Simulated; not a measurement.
Input and command of a calculation (plane waves; scalar-relativistic PAW potentials unless the input names others):

```yaml
crystal:
  lattice:
    - [-1.8526383439, 1.8526383439, 4.3597906196]
    - [1.8526383439, -1.8526383439, 4.3597906196]
    - [1.8526383439, 1.8526383439, -4.3597906196]
  atoms:
    - { symbol: Li, position: [0.75, 0.25, 0.5] }
    - { symbol: Li, position: [0.25, 0.75, 0.5] }
    - { symbol: C, position: [0.0, 0.0, 0.0] }
    - { symbol: "N", position: [0.1417938994, 0.1417938994, 0.0] }
    - { symbol: "N", position: [0.8582061006, 0.8582061006, 0.0] }
kpoints:
  mp_grid: { grid: [10, 10, 10] }
hamiltonian:
  xc: pbe
  pseudopotentials: { kind: nc, accuracy: standard }
scf:
  occupations: { method: gaussian, width: 0.02 }
output:
  forces: true
  eigenvalues: true
  stress: true
accuracy: low
```

```bash
dft run input.yaml --threads 1 --pin off --max-ram 2560MiB --backend cpu --events-out ev --progress --plain --runs-dir out
```

Abridged log:
```
Basis set: ecut = 1142.878222 eV, 5217 PW (Γ), exchange–correlation on 108×108×108 points (8 copies of the dense FFT grid, shifted against one another)
Bands: 15, of which v1, the nominal top of the filled ones, is band 10 counted from 1 (9 counted from 0)
Symmetry: 16 space group operations
k-points: 102 of 1000
SCF iter   1: F=—  HF=-1126.916146 eV  |F-HF|=—  |Δ(HF+E_count)|=         —  Δρ=1.15e-1  dr2=9.50e0  ethr=3.10e-3  ⟨swp⟩=6.0  Hψ=10062  notcnv=0
SCF iter   2: F=—  HF=-1124.755357 eV  |F-HF|=—  |Δ(HF+E_count)|=    2.16e0  Δρ=7.77e-2  dr2=2.97e0  ethr=3.10e-3  ⟨swp⟩=4.4  Hψ=4990  notcnv=0  defer=102
SCF iter   3: F=—  HF=-1124.029077 eV  |F-HF|=—  |Δ(HF+E_count)|=   7.26e-1  Δρ=2.02e-2  dr2=2.06e-1  ethr=3.10e-3  ⟨swp⟩=3.0  Hψ=3855  notcnv=0
automatic band count: iteration 3 solves 14 bands in place of 15: the levels show a gap, and the empty bands left out lie too high to hold charge; the band table lists the bands solved (type scf.n_extra_bands for more)
SCF iter   4: F=—  HF=-1123.983224 eV  |F-HF|=—  |Δ(HF+E_count)|=   4.59e-2  Δρ=5.17e-3  dr2=1.39e-2  ethr=1.03e-3  ⟨swp⟩=2.7  Hψ=2769  notcnv=0
SCF iter   5: F=—  HF=-1123.984094 eV  |F-HF|=—  |Δ(HF+E_count)|=   8.69e-4  Δρ=1.47e-3  dr2=6.18e-4  ethr=6.96e-5  ⟨swp⟩=3.0  Hψ=2900  notcnv=0
SCF iter   6: F=—  HF=-1123.984592 eV  |F-HF|=—  |Δ(HF+E_count)|=   4.98e-4  Δρ=1.48e-4  dr2=7.39e-6  ethr=3.09e-6  ⟨swp⟩=2.0  Hψ=2441  notcnv=0
SCF iter   7: F=—  HF=-1123.984653 eV  |F-HF|=—  |Δ(HF+E_count)|=   6.11e-5  Δρ=3.12e-5  dr2=1.69e-7  ethr=3.69e-8  ⟨swp⟩=2.0  Hψ=2199  notcnv=0
SCF iter   8: F=-1123.984653 eV  HF=-1123.984653 eV  |F-HF|=5.41e-9  |Δ(HF+E_count)|=   1.22e-7  Δρ=6.20e-6  dr2=9.95e-9  ethr=5.00e-10  ⟨swp⟩=7.1  Hψ=7884  notcnv=0
SCF 1 converged in 8 iterations: F = -1123.984653 eV  dr2 = 9.95e-9
SCF converged after 8 iterations
Free energy (F): -1123.984653 eV
Harris-Foulkes:  -1123.984653 eV  (|F-HF|=5.41e-9)
Internal energy: -1123.984653 eV  (E = F + TS)
E sigma→0 (E₀):  -1123.984653 eV
Fermi energy:    3.666188 eV
--- Forces (eV/Å), atoms counted from 1 ---
  atom   1  Li     0.00000000     0.00000000     0.00000000
  atom   2  Li     0.00000000     0.00000000     0.00000000
  atom   3  C      0.00000000     0.00000000     0.00000000
  atom   4  N      0.00000000     0.00000000    -0.01515297
  atom   5  N      0.00000000     0.00000000     0.01515297
--- Stress (GPa, compression-positive) ---
       -0.059616       0.000000       0.000000
        0.000000      -0.059616       0.000000
        0.000000       0.000000       0.000331
  P = ⅓ Tr σ = -0.0396 GPa (-0.396 kbar)
settings of this run that can trade accuracy for cost: basis.ecutrho_ratio < 4; accuracy: low. Do not mix this run's numbers with those of runs without the same settings; the input reference describes each key
```

Apart from outputs and empty bands, the input differs from a reference run on usual settings in hamiltonian.pseudopotentials: not typed → {"kind": "nc", "accuracy": "standard"}; accuracy: not typed → "low"; basis.ecutwfc: 420 → not typed. The reference, at the same geometry, gave pressure 0.00 GPa, largest force 0.000 eV/Å, gap on the mesh 3.75 eV. This run converged in 8 SCF iterations with a total energy on another zero, pressure -0.04 GPa, largest force 0.015 eV/Å, gap on the mesh 3.76 eV. Its accuracy level is looser than usual. The Hamiltonian differs as well, so the change in the result can't be put down to that alone.

The run took 55 s on 1 thread of Arm Neoverse V1, on a shared host, peak memory 0.6 GiB.